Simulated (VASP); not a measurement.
WO3:

```
CELL_PARAMETERS angstrom
5.30310 0.00000 0.00000
0.00000 5.30310 0.00000
0.00000 0.00000 3.93480
ATOMIC_POSITIONS crystal
W 0.00000 0.50000 0.06640
W 0.50000 0.00000 0.93360
O 0.00000 0.50000 0.50600
O 0.50000 0.00000 0.49400
O 0.25000 0.25000 0.00000
O 0.75000 0.25000 0.00000
O 0.75000 0.75000 0.00000
O 0.25000 0.75000 0.00000
```

```yaml
Program: VASP 6.6.1
Task: relaxation of cell and atoms
Functional: RPBE
Dispersion: D3
Potentials_or_basis: VASP PAW PBE potentials, release 64 (W_sv, O)
Cutoff: 600 eV
k_mesh: 5 × 5 × 7
Occupations: fermi-dirac, width 0.05 eV
Spin: no spin polarisation
```

At the start: pressure 11.3 GPa; volume 13.83 Å³/atom.

Problem. How do energy, volume and symmetry change on relaxing?

Solution. Over 20 steps the energy falls by 50.0 meV/atom and the volume is 14.40 Å³/atom (+4.1 %); space group P4/nmm (No. 129, to 0.05 Å).

The path:
```
step  energy change (eV)  largest force (eV/Å)  pressure (GPa)  volume (Å³)
   1              0.0000                1.3969           11.33       110.66
   2              0.9213                3.3500          -20.01       127.06
   3             -0.3555                1.4450            2.17       115.21
   4             -0.3551                1.6429            5.03       114.89
   5             -0.3560                1.5101            3.19       115.08
   6              0.0623                1.0532          -12.01       124.56
   7             -0.3660                0.6608           -4.17       116.91
   8             -0.3718                0.7088           -3.41       116.44
   9             -0.3742                0.7940           -2.22       115.91
  10             -0.2877                1.9628            5.27       113.76
  11             -0.3948                0.0881           -0.03       115.21
  12             -0.3948                0.0734            0.02       115.20
  13             -0.3981                0.0600            0.19       115.12
  14             -0.3989                0.0611            0.46       115.05
  15             -0.3992                0.0645           -0.48       115.51
  16             -0.3994                0.0585           -0.12       115.31
  17             -0.3995                0.0721           -0.03       115.30
  18             -0.3995                0.0553           -0.05       115.31
  19             -0.3997                0.0413           -0.02       115.28
  20             -0.3998                0.0068            0.05       115.20
```

Final structure:
```cif
data_structure
_symmetry_space_group_name_H-M 'P 1'
_symmetry_Int_Tables_number 1
_cell_length_a 5.3531
_cell_length_b 5.3531
_cell_length_c 4.0203
_cell_angle_alpha 90.000
_cell_angle_beta 90.000
_cell_angle_gamma 90.000
_cell_volume 115.20
loop_
_atom_site_label
_atom_site_type_symbol
_atom_site_fract_x
_atom_site_fract_y
_atom_site_fract_z
_atom_site_occupancy
W1 W 0.00000 0.50000 0.07016 1
W2 W 0.50000 0.00000 0.92984 1
O1 O 0.00000 0.50000 0.50810 1
O2 O 0.50000 0.00000 0.49190 1
O3 O 0.25000 0.25000 0.00000 1
O4 O 0.75000 0.25000 0.00000 1
O5 O 0.75000 0.75000 0.00000 1
O6 O 0.25000 0.75000 0.00000 1
```

Caveat: the PAW data sets were made with another functional, which shifts forces and pressure a little.

The RPBE+D3 cell relaxation behind this (8 atoms in its input) took 8.1 min of wall time on one MPI rank of Intel Xeon 6975P-C (Granite Rapids). The command was `mpirun -np 1 vasp_std > vasp.out`. The host was shared, so the time is rough.
